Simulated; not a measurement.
Input and command of a calculation (plane waves; scalar-relativistic PAW potentials unless the input names others):

```yaml
crystal:
  lattice:
    - [-2.7549290936, 2.7549290936, 2.7549290936]
    - [2.7549290936, -2.7549290936, 2.7549290936]
    - [2.7549290936, 2.7549290936, -2.7549290936]
  atoms:
    - { symbol: Mn, position: [0.0, 0.0, 0.0], spin: 0.74 }
    - { symbol: Ga, position: [0.0, 0.0, 0.5] }
    - { symbol: Ga, position: [0.0, 0.5, 0.0] }
    - { symbol: Ga, position: [0.5, 0.0, 0.0] }
    - { symbol: Ga, position: [0.5, 0.5, 0.5] }
basis:
  ecutwfc: 420
kpoints:
  mp_grid: { grid: [10, 10, 10] }
hamiltonian:
  xc: pbesol
scf:
  occupations: { method: gaussian, width: 0.1 }
  mixing: { algorithm: broyden, beta: 1.5, ndim: 1, preconditioner: none }
  max_iter: 80
output:
  forces: true
  eigenvalues: true
  stress: true
magnetization:
  spin_polarized: true
```

```bash
dft run input.yaml --threads 1 --pin off --max-ram 2560MiB --backend cpu --events-out ev --progress --plain --runs-dir out
```

What will the program do with this input?

The program refuses it, because of mixing far too strong (scf.mixing: not typed → {"algorithm": "broyden", "beta": 1.5, "ndim": 1, "preconditioner": "none"}). Without that key it is accepted.

Abridged log:
```
Error: invalid value for `scf.mixing.beta`: must be finite and in (0, 1]; got 1.5
```